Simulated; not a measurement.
**ZnO: random displacements**

These are results of DFT LDA, scalar-relativistic, plane waves, PAW, not measurements. Cutoff 420 eV, Γ-centred 12×12×6 k-points, Gaussian smearing of 0.05 eV. No spin polarisation. Energies are free energies at this smearing, counted from the undisturbed cell; pressure is positive in compression.

The starting cell (as given, not relaxed at this level):

```
CELL_PARAMETERS angstrom
3.24940 0.00000 0.00000
-1.62470 2.81406 0.00000
0.00000 0.00000 5.20380
ATOMIC_POSITIONS crystal
Zn 0.33333 0.66667 0.00000
Zn 0.66667 0.33333 0.50000
O 0.33333 0.66667 0.38210
O 0.66667 0.33333 0.88210
```

After a displacement of all atoms with no net shift, the run gives ΔE = 23.4 meV/atom; stress (xx, yy, zz, yz, xz, xy; compression positive) (-8.54, -7.57, -2.45, -2.17, -0.39, 0.41) GPa; gap on the mesh 0.77 eV.

```csv
atom,Fx (eV/Å),Fy,Fz
Zn1,0.081,-0.639,0.026
Zn2,-0.191,-0.328,-0.766
O3,0.104,0.411,0.582
O4,0.005,0.556,0.159
```

Problem. Which displacements (Å, in the unstrained cell) and strain were applied?

Solution.
```
atom ux uy uz
 Zn1  -0.05   0.08   0.01
 Zn2   0.05   0.01   0.06
  O3   0.03  -0.08  -0.06
  O4  -0.03  -0.01  -0.02
```
The cell is not strained.

Cost: 1 run of about 1.8 core-minutes, on Intel Xeon Processor @ 2.50GHz (Skylake/Cascade Lake) (shared hosts).